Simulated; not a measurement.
# RbAu: the cost of one run

Program: an electronic-structure code. Level of theory: DFT, scalar-relativistic, functionals as named in each step. These are calculated values, not measurements.

## Step 1: The system as given

It takes space group Pm-3m (No. 221, cubic). The conventional cell has a = 4.098 Å, b = 4.098 Å, c = 4.098 Å, α = 90.00°, β = 90.00°, γ = 90.00°. Around Rb (site symmetry m-3m) lie 8 Au at 3.55 Å. Au (site symmetry m-3m) is surrounded by 8 Rb at 3.55 Å.

As a file:

```xyz
2
Lattice="4.0980 0.0000 0.0000 0.0000 4.0980 0.0000 0.0000 0.0000 4.0980" Properties=species:S:1:pos:R:3 pbc="T T T"
Rb    2.0490    2.0490    2.0490
Au    0.0000    0.0000    0.0000
```

Atoms are numbered in the order of the input: Rb1, Au2.

## Step 2: LDA, LAPW

File input.yaml:

```yaml
crystal:
  lattice:
    - [4.098, 0.0, 0.0]
    - [0.0, 4.098, 0.0]
    - [0.0, 0.0, 4.098]
  atoms:
    - { symbol: Rb, position: [0.5, 0.5, 0.5] }
    - { symbol: Au, position: [0.0, 0.0, 0.0] }
kpoints:
  mp_grid: { grid: [9, 9, 9] }
  band_path:
    path:
      - [0.0, 0.0, 0.0]
      - [0.0, 0.5, 0.0]
      - [0.5, 0.5, 0.0]
      - [0.0, 0.0, 0.0]
      - [0.5, 0.5, 0.5]
      - [0.0, 0.5, 0.0]
      - [0.5, 0.5, 0.5]
      - [0.5, 0.5, 0.0]
    npoints: 5
scf:
  occupations: { method: fermi_dirac, width: 0.05 }
hamiltonian:
  xc: lda
  pseudopotentials: { kind: all_electron, lapw: { basis_error: 0.001 } }
output:
  forces: true
  stress: true
  eigenvalues: true
```

The run is started by

```
> dft run input.yaml --threads 1 --pin off --max-ram 2048MiB --backend cpu --events-out ev --progress --plain --runs-dir out
```

**Question.** How long does this run take on 1 thread of Arm Neoverse V2, shared host?

About 12 s.
